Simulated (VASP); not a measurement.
# HfB (Fm-3m) in VASP: a series of runs

The runs below take HfB through single point, with PBE, PBEsol.

Program: VASP 6.6.1. These are calculated values, not measurements. Logs are shortened: lines on timing, memory, paths and dates and some standing lists are left out, and cuts for length are marked.

### Step 1. The crystal as given

It takes space group Fm-3m (No. 225, cubic). Conventional cell: a = 4.620 Å, b = 4.620 Å, c = 4.620 Å, α = 90.00°, β = 90.00°, γ = 90.00°. Hf (site symmetry m-3m) has 6 B at 2.31 Å as nearest neighbours. B (site symmetry m-3m) has 6 Hf at 2.31 Å as nearest neighbours.

### Step 2. Single point, PBE

INCAR reads:

```
SYSTEM = HfB
PREC = Accurate ; ENCUT = 500
EDIFF = 1E-7 ; ISMEAR = 0
SIGMA = 0.02 ; LREAL = .FALSE.
LASPH = .TRUE. ; NELM = 100
ALGO = Normal ; ISIF = 2
LWAVE = .FALSE. ; LCHARG = .FALSE.
GGA = PE
```

KPOINTS reads:

```
regular mesh
0
G
  6 6 6
  0 0 0
```

POSCAR reads:

```
HfB
1.0
    0.0000000000      2.3100000000      2.3100000000
    2.3100000000      0.0000000000      2.3100000000
    2.3100000000      2.3100000000      0.0000000000
Hf B
1 1
Direct
    0.5000000000      0.5000000000      0.5000000000
    0.0000000000      0.0000000000      0.0000000000
```

Potentials or basis: VASP PAW PBE potentials, release 64 (Hf_sv_GW, B_GW).

Launch:

```bash
cat potpaw_PBE.64/Hf_sv_GW/POTCAR potpaw_PBE.64/B_GW/POTCAR > POTCAR
mpirun -np 1 vasp_std > vasp.out
```

OUTCAR:

```text
SYSTEM = HfB
   PREC = Accurate
   ENCUT = 500
   EDIFF = 1E-7
   ISMEAR = 0
   LREAL = .FALSE.
   LASPH = .TRUE.
   NELM = 100
   ISIF = 2
   GGA = PE

 ion  position               nearest neighbor table
   1  0.500  0.500  0.500-   2 2.31   2 2.31   2 2.31   2 2.31   2 2.31   2 2.31
   2  0.000  0.000  0.000-   1 2.31   1 2.31   1 2.31   1 2.31   1 2.31   1 2.31

  LATTYP: Found a face centered cubic cell.
 ALAT       =     4.6200000000

  Lattice vectors:

 A1 = (   0.0000000000,   2.3100000000,   2.3100000000)
 A2 = (   2.3100000000,   0.0000000000,   2.3100000000)
 A3 = (   2.3100000000,   2.3100000000,   0.0000000000)

Analysis of symmetry for initial positions (statically):
=====================================================================
 Subroutine PRICEL returns:
 Original cell was already a primitive cell.

 Routine SETGRP: Setting up the symmetry group for a
 face centered cubic supercell.

 Subroutine GETGRP returns: Found 48 space group operations
 (whereof 48 operations were pure point group operations)
 out of a pool of 48 trial point group operations.

The static configuration has the point symmetry O_h .

Analysis of symmetry for dynamics (positions and initial velocities):
=====================================================================
 Subroutine PRICEL returns:
 Original cell was already a primitive cell.

 Routine SETGRP: Setting up the symmetry group for a
 face centered cubic supercell.

 Subroutine GETGRP returns: Found 48 space group operations
 (whereof 48 operations were pure point group operations)
 out of a pool of 48 trial point group operations.

The dynamic configuration has the point symmetry O_h .

 Subroutine INISYM returns: Found 48 space group operations
 (whereof 48 operations are pure point group operations),
 and found     1 'primitive' translations

----------------------------------------------------------------------------------------

                                     Primitive cell

  volume of cell :      24.6528

  direct lattice vectors                    reciprocal lattice vectors
     0.000000000  2.310000000  2.310000000    -0.216450216  0.216450216  0.216450216
     2.310000000  0.000000000  2.310000000     0.216450216 -0.216450216  0.216450216
     2.310000000  2.310000000  0.000000000     0.216450216  0.216450216 -0.216450216

  length of vectors
     3.266833329  3.266833329  3.266833329     0.374902772  0.374902772  0.374902772

  position of ions in fractional coordinates (direct lattice)
     0.500000000  0.500000000  0.500000000
     0.000000000  0.000000000  0.000000000

  ion indices of the primitive-cell ions
   primitive index   ion index
                 1           1
                 2           2

----------------------------------------------------------------------------------------

 KPOINTS: regular mesh

Automatic generation of k-mesh.
 Grid dimensions read from file:
 generate k-points for:    6    6    6

 Generating k-lattice:

  Cartesian coordinates                     Fractional coordinates (reciprocal lattice)
    -0.036075036  0.036075036  0.036075036     0.166666667  0.000000000  0.000000000
     0.036075036 -0.036075036  0.036075036     0.000000000  0.166666667  0.000000000
     0.036075036  0.036075036 -0.036075036     0.000000000  0.000000000  0.166666667

  Length of vectors
     0.062483795  0.062483795  0.062483795

  Shift w.r.t. Gamma in fractional coordinates (k-lattice)
     0.000000000  0.000000000  0.000000000

 Subroutine IBZKPT returns following result:
 ===========================================

 Found     16 irreducible k-points:

 Following reciprocal coordinates:
            Coordinates               Weight
  0.000000  0.000000  0.000000      1.000000
  0.166667  0.000000  0.000000      8.000000
  0.333333  0.000000  0.000000      8.000000
  0.500000  0.000000  0.000000      4.000000
  0.166667  0.166667  0.000000      6.000000
  0.333333  0.166667  0.000000     24.000000
[... 8 lines left out ...]
 -0.333333  0.333333  0.166667     24.000000
 -0.333333  0.500000  0.166667     12.000000
   k-points           NKPTS =     16   k-points in BZ     NKDIM =     16   number of bands    NBANDS=     11
   number of dos      NEDOS =    301   number of ions     NIONS =      2
   total plane-waves  NPLWV =  13824
   dimension x,y,z NGX =    24 NGY =   24 NGZ =   24
   dimension x,y,z NGXF=    48 NGYF=   48 NGZF=   48
   ions per type =               1   1
   NGX,Y,Z   is equivalent  to a cutoff of  12.21, 12.21, 12.21 a.u.
   NGXF,Y,Z  is equivalent  to a cutoff of  24.43, 24.43, 24.43 a.u.
 SYSTEM =  HfB
   PREC   = accura    normal or accurate (medium, high low for compatibility)
   ISTART =      0    job   : 0-new  1-cont  2-samecut
   ICHARG =      2    charge: 1-file 2-atom 10-const
   ISPIN  =      1    spin polarized calculation?
   LNONCOLLINEAR =      F non collinear calculations
   LSORBIT =      F    spin-orbit coupling
   LASPH  =      T    aspherical Exc in radial PAW
   ENCUT  =  500.0 eV  36.75 Ry    6.06 a.u.   5.96  5.96  5.96*2*pi/ulx,y,z
   NELM   =    100;   NELMIN=  2; NELMDL= -5     # of ELM steps
   EDIFF  = 0.1E-06   stopping-criterion for ELM
   LREAL  =      F    real-space projection
   EDIFFG = 0.1E-05   stopping-criterion for IOM
   NSW    =      0    number of steps for IOM
   IBRION =     -1    ionic relax: 0-MD 1-quasi-New 2-CG
   NFREE  =      0    steps in history (QN), initial steepest desc. (CG)
   ISIF   =      2    stress and relaxation
   ISYM   =      2    0-nonsym 1-usesym 2-fastsym
   POTIM  = 0.5000    time-step for ionic-motion
   TEBEG  =    0.0;   TEEND  =   0.0 temperature during run
   PSTRESS=    0.0 pullay stress
   NELECT =      15.0000    total number of electrons
   NUPDOWN=      -1.0000    fix difference up-down
   EMIN   =  10.00;   EMAX   =-10.00  energy-range for DOS
   EFERMI =   0.00;   METHOD = LEGACY
   ISMEAR =     0;   SIGMA  =   0.02  broadening in eV -4-tet -1-fermi 0-gaus
   EFERMI_NEDOS =   21; number of points for ismear=-14 and -15
   IALGO  =     38    algorithm
   IMIX   =      4    mixing-type and parameters
     AMIX     =   0.40;   BMIX     =  1.00
     AMIX_MAG =   1.60;   BMIX_MAG =  1.00
  volume/ion in A,a.u.               =      12.33        83.18
  Fermi-wavevector in a.u.,A,eV,Ry     =   1.387235  2.621493 26.183325  1.924420
  Thomas-Fermi vector in A             =   2.511475
   LORBIT       =      0    0 simple, 1 ext, 2 COOP (PROOUT), +10 PAW based schemes
   GGA     = PE    functional components
   LHFCALC =     F    Hartree Fock is set to
   AEXX    =    0.0000 exact exchange contribution
   IVDW    =     0    specifies the selected vdW correction
   LEPSILON=     F    determine dielectric tensor
   LRPA    =     F    only Hartree local field effects (RPA)
 non-spin polarized calculation
 Gauss-broadening in eV      SIGMA  =   0.02
  energy-cutoff  :      500.00
  volume of cell :       24.65
 maximum number of plane-waves:       636
   NGX = 11   NGY = 11   NGZ = 11

 number of electron      15.0000000 magnetization

 Free energy of the ion-electron system (eV)
  ---------------------------------------------------
  ext. energy  EPLUGINS =         0.00000000
  ---------------------------------------------------
  free energy    TOTEN  =       -19.99015011 eV

  energy without entropy =      -19.98889634  energy(sigma->0) =      -19.98952323

 E-fermi :   8.4603     XC(G=0): -12.6578

 val. band max:        8.4602754847   @ k =   0.5000   0.3333   0.1667
 cond. band min:       8.9805542358   @ k =   0.1667   0.0000   0.0000
 fundamental gap:      0.5202787511
 Fermi energy:         8.4602755224

 k-point     1 :       0.0000    0.0000    0.0000
  band No.  band energies     occupation
      1     -51.1458      2.00000
      2     -19.6268      2.00000
      3     -19.6268      2.00000
      4     -19.6268      2.00000
      5      -0.8819      2.00000
      6      10.8799      0.00000
      7      10.8799      0.00000
      8      10.8799      0.00000
      9      12.6997      0.00000
     10      12.6997      0.00000
     11      12.6997      0.00000

 k-point     2 :       0.1667    0.0000    0.0000
  band No.  band energies     occupation
      1     -51.1345      2.00000
      2     -19.8192      2.00000
      3     -19.6467      2.00000
      4     -19.6467      2.00000
      5      -0.1076      2.00000
      6       8.9806      0.00000
      7       9.6612      0.00000
      8       9.6612      0.00000
      9      11.9192      0.00000
     10      11.9192      0.00000
     11      13.4925      0.00000

 k-point     3 :       0.3333    0.0000    0.0000
  band No.  band energies     occupation
      1     -51.1118      2.00000
      2     -20.1838      2.00000
      3     -19.6853      2.00000
      4     -19.6853      2.00000
      5       1.8073      2.00000
      6       6.4925      2.00000
      7       7.9103      2.00000
      8       7.9103      2.00000
      9      13.7564      0.00000
     10      13.7564      0.00000
     11      14.4413      0.00000

 k-point     4 :       0.5000    0.0000    0.0000
  band No.  band energies     occupation
      1     -51.1004      2.00000
      2     -20.3575      2.00000
      3     -19.7047      2.00000
      4     -19.7047      2.00000
      5       3.6651      2.00000
      6       4.6318      2.00000
      7       7.3013      2.00000
      8       7.3013      2.00000
      9      15.2183      0.00000
     10      15.2183      0.00000
     11      16.2713      0.00000
[... 127 lines left out ...]
 k-point    14 :       0.5000    0.3333    0.1667
  band No.  band energies     occupation
      1     -51.0965      2.00000
      2     -20.1643      2.00000
      3     -19.9166      2.00000
      4     -19.7746      2.00000
      5       2.6785      2.00000
      6       6.0056      2.00000
      7       7.5895      2.00000
      8       8.4603      1.00000
      9      12.4078      0.00000
     10      15.7482      0.00000
     11      16.5453      0.00000

 k-point    15 :      -0.3333    0.3333    0.1667
  band No.  band energies     occupation
      1     -51.0889      2.00000
      2     -20.1873      2.00000
      3     -19.9980      2.00000
      4     -19.8162      2.00000
      5       3.3440      2.00000
      6       5.7451      2.00000
      7       7.4409      2.00000
      8       8.1124      2.00000
      9      13.8317      0.00000
     10      14.1984      0.00000
     11      16.3354      0.00000

 k-point    16 :      -0.3333    0.5000    0.1667
  band No.  band energies     occupation
      1     -51.0851      2.00000
      2     -20.1927      2.00000
      3     -19.9900      2.00000
      4     -19.8905      2.00000
      5       2.6731      2.00000
      6       7.3571      2.00000
      7       7.5107      2.00000
      8       8.1842      2.00000
      9      12.7290      0.00000
     10      15.5813      0.00000
     11      16.5614      0.00000

------------------------ aborting loop because EDIFF is reached ----------------------------------------

  FORCE on cell =-STRESS in cart. coord.  units (eV):
  Direction    XX          YY          ZZ          XY          YZ          ZX
  --------------------------------------------------------------------------------------
  -------------------------------------------------------------------------------------
  Total        4.7062927      4.7062927      4.7062927      0.0000000      0.0000000     -0.0000000
  in kB      305.8606316    305.8606316    305.8606316      0.0000000      0.0000000     -0.0000000
  external PRESSURE =     305.8606316 kB  Pullay stress =       0.0000000 kB

 VOLUME and BASIS-vectors are now :
 -----------------------------------------------------------------------------
  energy-cutoff  :      500.00
  volume of cell :       24.65
      direct lattice vectors                 reciprocal lattice vectors
     0.000000000  2.310000000  2.310000000    -0.216450216  0.216450216  0.216450216
     2.310000000  0.000000000  2.310000000     0.216450216 -0.216450216  0.216450216
     2.310000000  2.310000000  0.000000000     0.216450216  0.216450216 -0.216450216

 POSITION                                       TOTAL-FORCE (eV/Angst)
 -----------------------------------------------------------------------------------
      2.31000      2.31000      2.31000         0.000000     -0.000000      0.000000
      0.00000      0.00000      0.00000        -0.000000      0.000000     -0.000000
 -----------------------------------------------------------------------------------
    total drift:                               -0.000000     -0.000000      0.000000

  FREE ENERGIE OF THE ION-ELECTRON SYSTEM (eV)
  ---------------------------------------------------
  free  energy   TOTEN  =       -19.9901501141 eV

  energy  without entropy=      -19.9888963434  energy(sigma->0) =      -19.98952323
```

It took 7.5 s on 1 thread of Intel Xeon Platinum 8259CL at 2.50GHz (Skylake/Cascade Lake), shared host; peak memory 0.14 GiB.

Results:

| Quantity | Value |
| --- | --- |
| Free energy | -19.9902 eV |
| Pressure | 30.6 GPa |
| Band gap on the k mesh | none (metal or under the smearing width) |

Caveat: the k mesh is coarse (spacing up to 0.39 Å⁻¹), so the values aren't converged; the pressure on the cell as given is tens of GPa. Spin-orbit coupling is left out, which matters for the levels of Hf.

### Step 3. Single point, PBEsol

INCAR reads:

```
  ALGO = Normal
  EDIFF = 1E-7
  ENCUT = 520
  GGA = PS
  ISIF = 2
  ISMEAR = 0
  LASPH = T
  LCHARG = F
  LREAL = F
  LWAVE = F
  NELM = 80
  PREC = Accurate
  SIGMA = 0.1
```

KPOINTS reads:

```
k-points
0
Gamma
  10 10 10
```

POSCAR reads:

```
HfB
3.2668
    0.000000000000      0.707113995347      0.707113995347
    0.707113995347      0.000000000000      0.707113995347
    0.707113995347      0.707113995347      0.000000000000
Hf B
1 1
Direct
    0.5000000000      0.5000000000      0.5000000000
    0.0000000000      0.0000000000      0.0000000000
```

Potentials or basis: VASP PAW PBE potentials, release 64 (Hf_pv, B).

Launch:

```bash
cat potpaw_PBE.64/Hf_pv/POTCAR potpaw_PBE.64/B/POTCAR > POTCAR
mpirun -np 1 vasp_std > vasp.out
```

It took 14 s on 1 thread of Intel Xeon Platinum 8175M at 2.50GHz (Skylake/Cascade Lake), shared host; peak memory 0.14 GiB.

Results (log left out):

```
Free energy            : -18.2038 eV
Pressure               : 24.3 GPa
Band gap on the k mesh : none (metal or under the smearing width)
```

Levels at points of the mesh, in eV from the Fermi level:
| k point | band 3 | band 4 | band 5 | band 6 | band 7 | band 8 | band 9 | band 10 |
| --- | --- | --- | --- | --- | --- | --- | --- | --- |
| (0.00, 0.00, 0.00) | -28.22 | -9.54 | 2.18 | 2.18 | 2.18 | 4.02 | 4.02 | 4.02 |
| (0.50, 0.00, 0.00) | -28.30 | -5.02 | -3.97 | -1.35 | -1.35 | 6.54 | 6.54 | 7.59 |
| (0.50, 0.50, 0.00) | -28.48 | -6.68 | -1.12 | -0.87 | 2.42 | 2.42 | 6.26 | 7.91 |

Caveat: so large a pressure means that the cell lies far from this level's equilibrium, or that cutoff or potentials fall short; the potentials were made for another functional, which shifts forces and pressure. Spin-orbit coupling is left out, which matters for the levels of Hf.

### Step 4. Single point, PBEsol

run.py reads:

```python
from ase.calculators.vasp import Vasp
from ase.dft.bandgap import bandgap
from ase.io import read

atoms = read('HfB.cif')
calc = Vasp(
    directory='calc',
    xc='pbesol',
    pp='PBE',
    setups='materialsproject',
    prec='Accurate',
    encut=520,
    ediff=1e-06,
    ismear=0,
    sigma=0.1,
    lreal=False,
    lasph=True,
    nelm=100,
    algo='Normal',
    isif=2,
    lwave=False,
    lcharg=False,
    kpts=[10, 10, 10],
    gamma=True,
)
atoms.calc = calc

print('energy (eV):', atoms.get_potential_energy())
print('free energy (eV):', atoms.get_potential_energy(force_consistent=True))
print('forces (eV/A):')
print(atoms.get_forces())
print('stress (eV/A^3, Voigt):', atoms.get_stress())
print('Fermi level (eV):', calc.get_fermi_level())
gap, top, bottom = bandgap(calc)
print('band gap (eV):', gap, 'from (spin, k, band)', top, 'to', bottom)
```

HfB.cif reads:

```cif
data_HfB
_cell_length_a 3.26683333
_cell_length_b 3.26683333
_cell_length_c 3.26683333
_cell_angle_alpha 60.00000000
_cell_angle_beta 60.00000000
_cell_angle_gamma 60.00000000
_space_group_name_H-M_alt 'P1'
_space_group_name_Hall 'P 1'
_space_group_IT_number 1
loop_
_space_group_symop_operation_xyz
'x,y,z'
loop_
_atom_site_label
_atom_site_type_symbol
_atom_site_symmetry_multiplicity
_atom_site_Wyckoff_symbol
_atom_site_fract_x
_atom_site_fract_y
_atom_site_fract_z
_atom_site_occupancy
Hf1 Hf 1 a 0.5000000000 0.5000000000 0.5000000000 1
B1 B 1 a 0.0000000000 0.0000000000 0.0000000000 1
```

Potentials or basis: VASP PAW PBE potentials, release 64 (Hf_pv, B).

Launch:

```bash
python run.py
```

The log of the run:

```text
energy (eV): -18.20046694
free energy (eV): -18.20383714
forces (eV/A):
[[-0. -0.  0.]
 [ 0.  0.  0.]]
stress (eV/A^3, Voigt): [-0.15132859 -0.15132859 -0.15132859 -0.         -0.         -0.        ]
Fermi level (eV): 4.97036021
band gap (eV): 0.0 from (spin, k, band) (None, None, None) to (None, None, None)
```

OUTCAR:

```text
ENCUT = 520.000000
   EDIFF = 1.00e-06
   GGA = PS
   PREC = Accurate
   ISIF = 2
   ISMEAR = 0
[... 534 lines left out ...]
      3.26683      1.88611      1.33368        -0.000000     -0.000000      0.000000
      0.00000      0.00000      0.00000         0.000000      0.000000      0.000000
 -----------------------------------------------------------------------------------
    total drift:                               -0.000000      0.000000     -0.000000

  FREE ENERGIE OF THE ION-ELECTRON SYSTEM (eV)
  ---------------------------------------------------
  free  energy   TOTEN  =       -18.2038371392 eV

  energy  without entropy=      -18.1970967446  energy(sigma->0) =      -18.20046694
```

INCAR:

```text
ENCUT = 520.000000
SIGMA = 0.100000
EDIFF = 1.00e-06
ALGO = Normal
GGA = PS
PREC = Accurate
ISIF = 2
ISMEAR = 0
NELM = 100
LASPH = .TRUE.
LCHARG = .FALSE.
LWAVE = .FALSE.
LREAL = .FALSE.
```

Wall time 21 s (1 thread of Intel Xeon Platinum 8175M at 2.50GHz (Skylake/Cascade Lake), shared host); peak memory 0.14 GiB.

Results:

| Item | Value |
| --- | --- |
| Free energy | -18.2038 eV |
| Pressure | 24.2 GPa |
| Band gap on the k mesh | none (metal or under the smearing width) |

Levels at points of the mesh, in eV from the Fermi level:
```tsv
k point	band 5	band 6	band 7	band 8	band 9	band 10
(0.00, 0.00, 0.00)	2.18	2.18	2.18	4.02	4.02	4.02
(0.50, 0.00, 0.00)	-3.97	-1.35	-1.35	6.54	6.54	7.59
(0.50, 0.50, 0.00)	-1.12	-0.87	2.42	2.42	6.26	7.91
```

Caveat: so large a pressure means that the cell lies far from this level's equilibrium, or that cutoff or potentials fall short; the potentials were made for another functional, which shifts forces and pressure. Spin-orbit coupling is left out, which matters for the levels of Hf.

### Step 5. The reference run

An earlier run on the cell as given: functional PBE; potentials or basis VASP PAW PBE potentials, release 64 (Hf_pv, B); cutoff 520 eV; k mesh 10 × 10 × 10; occupations fermi-dirac, width 0.05 eV; no spin polarisation.

- Pressure: 30.5 GPa
- Band gap on the k mesh: none (metal or under the smearing width)

### Step 6. Overview

| level | potentials or basis | k mesh | cutoff (eV) | smearing | mesh quality | gap on the mesh (eV) | pressure (GPa) |
| --- | --- | --- | --- | --- | --- | --- | --- |
| PBE | VASP PAW PBE potentials, release 64 (Hf_sv_GW, B_GW) | 6 × 6 × 6 | 500 | gaussian 0.02 eV | coarse | none | 30.6 |
| PBEsol | VASP PAW PBE potentials, release 64 (Hf_pv, B) | 10 × 10 × 10 | 520 | gaussian 0.1 eV | not flagged | none | 24.2 |
| PBE | VASP PAW PBE potentials, release 64 (Hf_pv, B) | 10 × 10 × 10 | 520 | fermi-dirac 0.05 eV | not flagged | none | 30.5 |

Alike in all rows: task single point; no spin polarisation; cell as given.

Caveats: some runs use coarse meshes; the pressure on the cell as given is tens of GPa (some runs); so large a pressure means that the cell lies far from this level's equilibrium, or that cutoff or potentials fall short (some runs); the potentials were made for another functional, which shifts forces and pressure (some runs).

Absolute energies hang on the potentials; compare differences alone.
